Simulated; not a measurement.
## Calculated 67Zn nuclear quadrupole resonance for ZnH2O2

Cell: a Materials Project structure (computed, not necessarily an observed phase), taken as it stands.

Space group P2_12_12_1 (No. 19); a = 5.4377, b = 5.9578, c = 6.3383 Å.

| site | Wyckoff | site symmetry | x | y | z |
| --- | --- | --- | --- | --- | --- |
| Zn | 4a | 1 | 0.8840 | 0.5490 | 0.2124 |
| H5 | 4a | 1 | 0.3346 | 0.4010 | 0.2797 |
| H9 | 4a | 1 | 0.8166 | 0.7755 | 0.8979 |
| O13 | 4a | 1 | 0.1831 | 0.3652 | 0.1990 |
| O17 | 4a | 1 | 0.8521 | 0.6145 | 0.8968 |

One atom of each set is listed.

All values are calculated (DFT, PBE, plane waves and PAW, scalar-relativistic, 420 eV cutoff, Γ-centred 4×4×4 k-points, Fermi–Dirac smearing 0.02 eV), not measured.

67Zn: I = 5/2, Q = 122.0 mb (year-2017 value). Static lattice, zero field.

Q: At which frequencies do the 67Zn NQR lines lie?

A: For I = 5/2 and η = 0 the lines are 3|C_Q|/20 and twice that; η pulls their ratio below 2.

```
site  atoms  V_zz (10²¹ V/m²)  C_Q (MHz)     η  line frequencies (MHz)
  Zn      4              7.83       23.1  0.14              3.54, 6.91
```

The run behind this (20 atoms in its input) took 59 s of wall time on one thread of Arm Neoverse V1. Command: `dft run input.yaml --threads 1 --pin off --max-ram 2560MiB --backend cpu --events-out ev --progress --plain --runs-dir out`. The host was shared, and the program was a development build.
